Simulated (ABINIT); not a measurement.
Runs of ABINIT 10.8.3 (patched build) on SiO2. It takes space group P4_2/mnm (No. 136, tetragonal). Conventional cell: a = 4.233 Å, b = 4.233 Å, c = 2.693 Å, α = 90.00°, β = 90.00°, γ = 90.00°. Si (site symmetry mmm) has 6 O at 1.78 to 1.84 Å as nearest neighbours. O (site symmetry m2m) is surrounded by 3 Si at 1.78 to 1.84 Å. The cell comes from a database or a generator and needn't be the stable form of this composition.

```csv
task,level,potentials or basis,cell,cutoff (eV),cell freedom (optcell),cutoff smearing ecutsm (Ha),optimiser (ionmov),force stop (Ha/bohr),fine-grid cutoff,gap on the mesh (eV),pressure (GPa),largest force (eV/Å)
relaxation of cell and atoms,LDA,JTH PAW LDA v2.0,relaxed,626,2,0.5,22,0.0002,1224.51 eV,(a),0.0,0.01
band structure,PBEsol,JTH PAW PBE v2.0,as given,626,-,-,-,-,1224.51 eV,4.95,-8.8,0.09
band structure,r2SCAN,JTH PAW PBE v2.0,as given,762,-,-,-,-,1360.57 eV,5.94,-,(c)
single point,PBE,JTH PAW PBE v2.0,as given,626,-,-,-,-,1224.51 eV,4.99,(b),0.07
```

Alike in all rows: no spin polarisation; k mesh 6 × 6 × 10; smearing fermi-dirac 0.05 eV.

Question: Fill in the values left out.

Answer: (a) 5.85; (b) -2.4; (c) 0.16.

Caveats: the PAW data sets were made with another functional, which shifts forces and pressure a little (some runs).

A k mesh can miss the band edges.

Not every run made on this cell is shown here.

Wall-clock times with 6 atoms in the input: PBE single point, 82 s; PBEsol band structure, 1.7 min; LDA cell relaxation, 3.1 min; r2SCAN band structure, 9.5 min. They ran on one thread of various AMD EPYC, Arm Neoverse and Intel Xeon processors. Launch command: `abinit run.abi > log 2>&1`. This isn't a like-for-like benchmark. The hosts were shared with other jobs, which can slow a run.
